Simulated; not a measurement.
# Structure relaxation of TiPt

The calculation used DFT PBE, scalar-relativistic, plane waves, PAW. Cutoff 420 eV, Γ-centred k mesh, Gaussian smearing, no spin polarisation in the final step.

A relaxed cell is given with its space group left out.

```
CELL_PARAMETERS angstrom
4.63222 0.00000 0.00000
0.00000 2.77600 0.00000
0.00000 0.00000 4.88049
ATOMIC_POSITIONS crystal
Ti 0.25000 0.50000 0.69811
Ti 0.75000 0.50000 0.30189
Pt 0.25000 0.00000 0.18855
Pt 0.75000 0.00000 0.81145
```

The zero of energy is the elements' standard structures at the same level; no fitted shifts are applied.

(1) What space group does it have?

(2) How far does it lie from the elements in energy?

(3) Is it a metal?

## Answers

(1) Pmma (No. 51). Conventional cell: a = 4.632 Å, b = 2.776 Å, c = 4.880 Å. Around Ti lie 8 Pt at 2.76–2.85 Å, 2 Ti at 2.78 Å and 2 Ti at 3.02 Å; Pt is coordinated by 8 Ti at 2.76–2.85 Å, 2 Pt at 2.78 Å and 2 Pt at 2.96 Å.

(2) -0.93 eV/atom.

(3) Yes, bands cross the Fermi level on the 10×16×10 mesh.

The final run used a 10×16×10 mesh on its 4-atom cell and 0.10 eV smearing. For metals, differences of a few meV/atom aren't resolved. Spin–orbit coupling is left out.

Cost: 2 runs of about 1.5 core-minutes in all, on Intel Xeon 6975P-C (Granite Rapids) (shared hosts).